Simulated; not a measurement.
# ZrN: the cost of one run

Program: an electronic-structure code. Level of theory: DFT PBE, scalar-relativistic, plane waves, PAW. These are calculated values, not measurements.

1 further run of the same task is left out (set aside as unsound or not needed). Runs told in other sessions of the task aren't counted.

### 1 The system as given

Symmetry: Fm-3m, No. 225, cubic system. The conventional cell has a = 4.595 Å, b = 4.595 Å, c = 4.595 Å, α = 90.00°, β = 90.00°, γ = 90.00°. Zr (site symmetry m-3m) has 6 N at 2.30 Å in its first shell of neighbours. N (site symmetry m-3m) is surrounded by 6 Zr at 2.30 Å.

As a file:

```
CELL_PARAMETERS angstrom
0.00000 -2.29751 -2.29751
0.00000 2.29751 -2.29751
4.59503 0.00000 0.00000
ATOMIC_POSITIONS crystal
Zr 0.50000 0.50000 0.50000
Zr 0.00000 0.00000 0.00000
N 0.50000 0.50000 0.00000
N 0.00000 0.00000 0.50000
```

### 2 What is varied

The energy is mapped over two normal modes frozen in (zone-centre modes of the cell shown, which folds in the wave vector (0, 1/2, 1/2) of the primitive cell).

First coordinate, amplitude of mode 4 (196 cm⁻¹), largest displacement: 9 values from −0.150 Å. Second coordinate, amplitude of mode 6 (231 cm⁻¹), largest displacement: 9 values from −0.060 Å.

Nothing else is relaxed (the cell and all other modes fixed). Energies count from the relaxed high-symmetry cell. Points are written as (first, second).

The modes come from a phonon run on the reference cell, made beforehand.

Displacement patterns for an amplitude of 1 (Å):

```
atom     x1      y1     z1      x2     y2     z2
 Zr1  0.000   1.000  0.000   1.000  0.000  0.000
 Zr2  0.000  -1.000  0.000  -1.000  0.000  0.000
  N3  0.000  -0.514  0.000   0.384  0.000  0.000
  N4  0.000   0.514  0.000  -0.384  0.000  0.000
```

### 3 Point (−0.037 Å, −0.060 Å)

Contents of input.yaml:

```yaml
crystal:
  lattice:
    - [0.0, -2.2975147126, -2.2975147126]
    - [0.0, 2.2975147126, -2.2975147126]
    - [4.5950294251, 0.0, 0.0]
  atoms:
    - { symbol: Zr, position: [0.5081609924, 0.4918390076, 0.4869424122] }
    - { symbol: Zr, position: [-0.0081609924, 1.0081609924, 0.0130575878] }
    - { symbol: "N", position: [0.4958029334, 0.5041970666, -0.005013224] }
    - { symbol: "N", position: [0.0041970666, -0.0041970666, 0.505013224] }
basis:
  ecutwfc: 520.0
kpoints:
  mp_grid: { grid: [14, 14, 10] }
hamiltonian:
  xc: pbe
  pseudopotentials: { kind: paw, paw: { folder: soft_1 } }
scf:
  occupations: { method: gaussian, width: 0.15 }
output:
  forces: true
  stress: true
  eigenvalues: true
```

The run is started by

```console
$ dft run input.yaml --threads 2 --pin off --max-ram 4096MiB --backend cpu --events-out ev --progress --plain --runs-dir out
```

**Question.** How long does this run take on 2 threads of Arm Neoverse N1, shared host, and how much memory does it need?

About 36 s, with a peak of 0.76 GiB.
